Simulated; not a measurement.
# LaSb (rocksalt): exact exchange against the cheap answer

How far do hybrid functionals move LaSb (rocksalt) from its cheap description, and at what price?

Program: an electronic-structure code. Level of theory: DFT at several levels, plane waves, PAW. These are calculated values, not measurements.

2 further runs of the same task are left out: 2 that didn't finish.

**What is known from experiment.**

Shubnikov–de Haas oscillations in single crystals grown from tin flux give the extremal areas of the Fermi surface. For the field along [001], the two lowest frequencies are 210.4 and 430.8 T at 1.8 K [1]. A second study, at 2.5 K, finds 212 T for the electron pocket at X and 430 T for the smaller hole pocket at Γ, the latter from a fit to the angle dependence [2]. The two sets agree to within 1%. A similar fit gives the larger hole pocket a minimum of 890 T, for the field along [011] [2]. Spin–orbit coupling splits the Sb 5p states at Γ by several tenths of an eV, so a calculation must include it before its hole pockets are compared with these frequencies.

Soft-x-ray photoemission at 40 K, on a Bridgman crystal cleaved along (100), places the bottom of the La 5d conduction band at X 0.25–0.3 eV below the Fermi level, and the nearly flat top Sb 5p band there at about 0.5 eV [3]. The source concludes that these bands do not cross. In normal-emission spectra presumed to be of LaSb, a valence band disperses from about 0.5 eV near Γ to about 2.5 eV midway between Γ and X, and returns towards 2 eV near X [3]. Raman spectra at 5 K show a broad peak near 18 meV, assigned to phonons because CeSb shows it too [4]. Since first-order Raman scattering is forbidden in ideal rock salt, this peak is better compared with a phonon density of states than with a zone-centre mode.

Sources

[1] "Presence of Exotic Electronic Surface States in LaBi and LaSb" (2016, arXiv:1607.04178)
[2] "Separation of Electron and Hole Dynamics in the Semimetal LaSb" (2017, arXiv:1708.05416)
[3] "Three-dimensional band structure of LaSb and CeSb:Absence of band inversion" (2017, arXiv:1707.05100)
[4] "Multipole polaron in the devil's staircase of CeSb" (2021, arXiv:2105.11772)

This is context; the session makes no direct comparison.

## Step 1: The structure to begin with

The structure is cubic, space group Fm-3m (No. 225). The conventional cell has a = 6.490 Å, b = 6.490 Å, c = 6.490 Å, α = 90.00°, β = 90.00°, γ = 90.00°. Around La (site symmetry m-3m) lie 6 Sb at 3.24 Å. Around Sb (site symmetry m-3m) lie 6 La at 3.24 Å.

As a file:

```cif
data_structure
_symmetry_space_group_name_H-M 'P 1'
_symmetry_Int_Tables_number 1
_cell_length_a 4.5891
_cell_length_b 4.5891
_cell_length_c 4.5891
_cell_angle_alpha 60.000
_cell_angle_beta 60.000
_cell_angle_gamma 60.000
_cell_volume 68.34
loop_
_atom_site_label
_atom_site_type_symbol
_atom_site_fract_x
_atom_site_fract_y
_atom_site_fract_z
_atom_site_occupancy
La1 La 0.50000 0.50000 0.50000 1
Sb1 Sb 0.00000 0.00000 0.00000 1
```

An earlier run on this cell at PBE gave 1.60 GPa at 34.170 Å³/atom (6×6×6 mesh), a metal on this mesh.

All runs below keep this geometry.

Levels to run, all on a 6×6×6 mesh: PBE; Hartree–Fock; LC-ωPBE; PBE0. Hardware: 4 threads of Arm Neoverse V1, shared host.

## Step 2: PBE

input.yaml

```yaml
crystal:
  lattice:
    - [0.0, 3.2449990147, 3.2449990147]
    - [3.2449990147, 0.0, 3.2449990147]
    - [3.2449990147, 3.2449990147, 0.0]
  atoms:
    - { symbol: La, position: [0.5, 0.5, 0.5] }
    - { symbol: Sb, position: [0.0, 0.0, 0.0] }
basis:
  ecutwfc: 420
  ecutrho_ratio: 4
kpoints:
  mp_grid: { grid: [6, 6, 6] }
hamiltonian:
  xc: pbe
scf:
  occupations: { method: gaussian, width: 0.05 }
output:
  forces: true
  stress: true
  eigenvalues: true
  populations: true
  hubbard: { sites: [{ species: La, l: f }] }
  write_density: true
  write_potential: true
  elf: true
  volumetric_format: npy
```

On the command line:

```sh
$ dft run input.yaml --threads 4 --pin off --max-ram 6144MiB --backend cpu --events-out ev --progress --plain --runs-dir out
```

The log of the run:

```text
Warning: RAYON_NUM_THREADS=4 ignored (pool sized by the plan → 4); use --threads N
La: projections on atomic orbitals take those of the free atom [Kr 4d10] 4f0 5s2 5p6 5d1 6s2, of charge +0.00 (hamiltonian.pseudopotentials.projection_atoms); the dataset's partial waves leave at most 1.9e-5 of an orbital's norm unspanned inside its sphere
Engine: dft, aarch64-unknown-linux-gnu
Pseudopotentials: kind: paw
Pseudopotential: La, paw, valence charge 11, recommended cutoff 420 eV (normal), La.paw
Pseudopotential: Sb, paw, valence charge 15, recommended cutoff 420 eV (normal), Sb.paw
Functional definition: PBE
  parameter kappa = 0.804
  parameter beta = 0.06672455060314922
  exchange = pbe_x(kappa = kappa, mu = beta*pi^2/3)
  correlation = pbe_c(beta = beta)
Crystal: 2 atoms, lattice volume = 68.340 Å³
Basis set: ecut = 420 eV, 1363 PW (Γ), exchange–correlation on 64×64×64 points (8 copies of the dense FFT grid, shifted against one another)
Bands: 17, of which v1, the nominal top of the filled ones, is band 13 counted from 1 (12 counted from 0)
Symmetry: 48 space group operations
Space group: Fm-3m (ITA 225), of the structure as read, at distance tolerance 4.1e-5 Å
k-points: 16 of 216
Non-local potential: La, projectors of the file, l = 0: 3, l = 1: 2, l = 2: 2, l = 3: 3
Non-local potential: Sb, projectors of the file, l = 0: 2, l = 1: 2, l = 2: 2, l = 3: 2
PAW form: soft (Blöchl's): semilocal exchange-correlation on the pseudo side does not see the compensation charge
PAW one-centre angular grid: La, 590 points (default); XC on 64 Gauss nodes
PAW one-centre angular grid: Sb, 590 points (default); XC on 64 Gauss nodes
Initial density: superposition of atomic densities (neutral atoms: chi_scale 0, normalization atom), corrected by the library's trained network
Initial wavefunctions: pseudopotential atomic-orbital guess
Functional: x = pbe(κ = 0.804, μ = 0.2195149727645171), c = pbe(β = 0.06672455060314922)
SCF iter   1: F=—  HF=-12737.123163 eV  |F-HF|=—  |Δ(HF+E_count)|=         —  Δρ=1.44e-3  dr2=3.25e-3  ethr=1.77e-3  ⟨swp⟩=5.4  Hψ=1230  notcnv=0
preconditioner: auto → none  [insulator: Δε(μ)=0.219 eV  Ē_g=10.639 eV  σ=0.050 eV  W_gap=1.00  n_scr=14 (ndim 8)  ℏωp=16.8 eV  f_vac=0.000  D(μ)=0.01/eV (n_scr^D=0)  ε∞_Penn≈3.5]
SCF iter   2: F=—  HF=-12737.122014 eV  |F-HF|=—  |Δ(HF+E_count)|=   1.15e-3  Δρ=1.06e-3  dr2=1.52e-3  ethr=1.25e-5  ⟨swp⟩=2.8  Hψ=744  notcnv=0  defer=1
SCF iter   3: F=—  HF=-12737.121558 eV  |F-HF|=—  |Δ(HF+E_count)|=   4.57e-4  Δρ=3.78e-4  dr2=6.01e-5  ethr=5.83e-6  ⟨swp⟩=2.8  Hψ=509  notcnv=0  defer=1
SCF iter   4: F=—  HF=-12737.121658 eV  |F-HF|=—  |Δ(HF+E_count)|=   1.01e-4  Δρ=3.12e-4  dr2=1.02e-4  ethr=2.31e-7  ⟨swp⟩=3.3  Hψ=593  notcnv=0  defer=1
SCF iter   5: F=—  HF=-12737.121619 eV  |F-HF|=—  |Δ(HF+E_count)|=   3.91e-5  Δρ=8.03e-5  dr2=7.41e-6  ethr=2.31e-7  ⟨swp⟩=2.0  Hψ=460  notcnv=0  defer=1
SCF iter   6: F=—  HF=-12737.121617 eV  |F-HF|=—  |Δ(HF+E_count)|=   2.48e-6  Δρ=2.17e-5  dr2=3.45e-7  ethr=2.85e-8  ⟨swp⟩=2.5  Hψ=445  notcnv=0  defer=1
SCF iter   7: F=-12737.121617 eV  HF=-12737.121617 eV  |F-HF|=7.93e-8  |Δ(HF+E_count)|=   1.08e-7  Δρ=9.24e-6  dr2=8.05e-8  ethr=3.85e-10  ⟨swp⟩=9.8  Hψ=2031  notcnv=0
SCF 1 converged in 7 iterations: F = -12737.121617 eV  dr2 = 8.05e-8
SCF converged after 7 iterations
Free energy (F): -12737.121617 eV
Harris-Foulkes:  -12737.121617 eV  (|F-HF|=7.93e-8)
Internal energy: -12737.121589 eV  (E = F + TS)
E sigma→0 (E₀):  -12737.121603 eV
Entropy (-TS):   -0.000027 eV (-0.014 meV/atom)
Fermi energy:    9.569775 eV
--- Per-component energies (eV) ---
  E_band       = -212.916786
  E_kinetic    = 399.503693
  E_local      = -2064.557525  (includes V_loc(G=0)·N_el)
  E_nonlocal   = 459.070002
  E_hartree    = 899.296384
  E_xc         = -278.010279
  E_vxc        = -244.184243  (∫ρ·V_xc dr)
  E_paw        = -9993.614457  (= ΣΔE_a)
  E_vpaw       = -561.328457  (= ΣTr[D̂ρ^β])
  E_aug_tail   = -0.000002  (compensation charges beyond the density's cutoff)
  E_ewald      = -2158.809406
  E_smearing   = -0.000027  (= −TS)
  E_closure    = -0.000000  (closes the sum)
  Σ components = -12737.121617   (vs F -12737.121617, Δ=0.00e0)
--- Forces (eV/Å), atoms counted from 1 ---
  atom   1  La     0.00000000    -0.00000000     0.00000000
  atom   2  Sb    -0.00000000     0.00000000     0.00000000
  max |Σ_I F_I| component: 2.09e-29 eV/Å
--- Stress (GPa, compression-positive) ---
        1.598054       0.000000      -0.000000
        0.000000       1.598054       0.000000
       -0.000000       0.000000       1.598054
  P = ⅓ Tr σ = 1.5981 GPa (15.981 kbar)
--- Band table (eV; the first three rows and the last of 16) ---
  k-point 0: bands = ["-22.8648", "-17.9895", "-17.9895", "-17.9615", "-17.9615", "-17.9615", "-6.4839", "-6.4839", "-6.4839", "0.7136", "9.8541", "9.8541", "9.8541", "10.9376", "10.9376", "10.9376", "11.5768"]
  k-point 1: bands = ["-22.8602", "-17.9900", "-17.9900", "-17.9614", "-17.9611", "-17.9611", "-6.5741", "-6.4852", "-6.4852", "1.0008", "8.6591", "9.1284", "9.1284", "11.0006", "11.2148", "11.2148", "11.7743"]
  k-point 2: bands = ["-22.8510", "-17.9909", "-17.9909", "-17.9611", "-17.9603", "-17.9603", "-6.7438", "-6.4877", "-6.4877", "1.6450", "7.1117", "8.3118", "8.3118", "11.2245", "11.5927", "11.5927", "11.8529"]
  k-point 15: bands = ["-22.8440", "-17.9895", "-17.9827", "-17.9615", "-17.9595", "-17.9585", "-6.6921", "-6.6186", "-6.5911", "1.4984", "8.1773", "8.2070", "8.4821", "10.7922", "11.6291", "11.7751", "11.8049"]
--- Löwdin populations: 2 sites ---
  site symbol       q [e]
     0     La     10.6967
     1     Sb     15.2740
  spilling = 0.001128 (of n_electrons = 26.000000)
--- Occupation matrices: 1 shell (Löwdin-built; ε = 2.00e-2, provisional) ---
  La0 f_4F: site group Oh (m-3m)
  La0 f_4F -      Tr n = 0.0907  λ = 0.001 0.009 0.009 0.009 0.021 0.021 0.021  [7× z3 0.14 (T1u 0.43) T1u(0.43)]
  Tr n, λ and their labels are of the run-group-symmetrised matrices; stabiliser: 96 of 96 elements of G0×{1,Θ} (closed), max defect 8.9e-17 at τ = 4.2e-3
```

It took 0.85 s on 4 threads of Arm Neoverse V1, shared host; peak memory 0.37 GiB.

Result: volume 34.170 Å³/atom, pressure 1.60 GPa, a metal on this mesh.

Axes a, b and c in the maps are those of this run's conventional cell (a, b, c = 6.490, 6.490, 6.490 Å).

Density in a lattice plane of the grid's cell (edges 6.49 and 6.49 Å, at 0.000 of the third edge), which holds La and Sb.

Ten even steps from ' ' (0.06 e/Å³) to '@' (23.16 e/Å³):
```
++--..                                      ..--
..                                              
                                                
                                                
                                                
                                                
                                                
                        ..                      
                    ..--++--..                  
                    ::**@@**::                  
                    ..--++--..                  
                        ..                      
                                                
                                                
                                                
                                                
                                                
..                                              
++--..                                      ..--
@@**::                                      ::**
```
Columns run along the first of these edges and rows up along the second, over one cell in 24 and 20 even steps from the bottom left corner. Atoms in the plane (fractional): La at (0.00, 0.50), La at (0.50, 0.00), Sb at (0.00, 0.00), Sb at (0.50, 0.50).

ELF in the same plane.

Ten even steps from ' ' (0.00) to '@' (0.85):
```
    ::==++**----##@@%%++::++%%@@##----**++==::  
::::--++****--..==%%@@@@@@@@@@%%==..--****++--::
====++####**::....==##%%@@%%##==....::**####++==
******##**==::..  ..::--==--::..  ..::==**##****
--------::::..::::--------------::::..::::------
==--::..  ..::==**##**********##**==::..  ..::--
@@%%##==....::**####++======++####**::....==##%%
@@@@@@%%==..--****++--::::::--++****--..==%%@@@@
::++%%@@##----**++==::      ::==++**----##@@%%++
  ..##@@##----**++--..      ..--++**----##@@##..
::++%%@@##----**++==::      ::==++**----##@@%%++
@@@@@@%%==..--****++--::::::--++****--..==%%@@@@
@@%%##==....::**####++======++####**::....==##%%
==--::..  ..::==**##**********##**==::..  ..::--
--------::::..::::--------------::::..::::------
******##**==::..  ..::--==--::..  ..::==**##****
====++####**::....==##%%@@%%##==....::**####++==
::::--++****--..==%%@@@@@@@@@@%%==..--****++--::
    ::==++**----##@@%%++::++%%@@##----**++==::  
    ..--++**----##@@##..  ..##@@##----**++--..  
```
Columns run along the first of these edges and rows up along the second, over one cell in 24 and 20 even steps from the bottom left corner. Atoms in the plane (fractional): La at (0.00, 0.50), La at (0.50, 0.00), Sb at (0.00, 0.00), Sb at (0.50, 0.50).

Both are smooth fields of the valence electrons: close to the nuclei they are not physical.

Outside the cores ELF peaks at 0.67 beside Sb, off the lines to its neighbours, 1.4 Å from Sb.

[end of part 1 of 3]
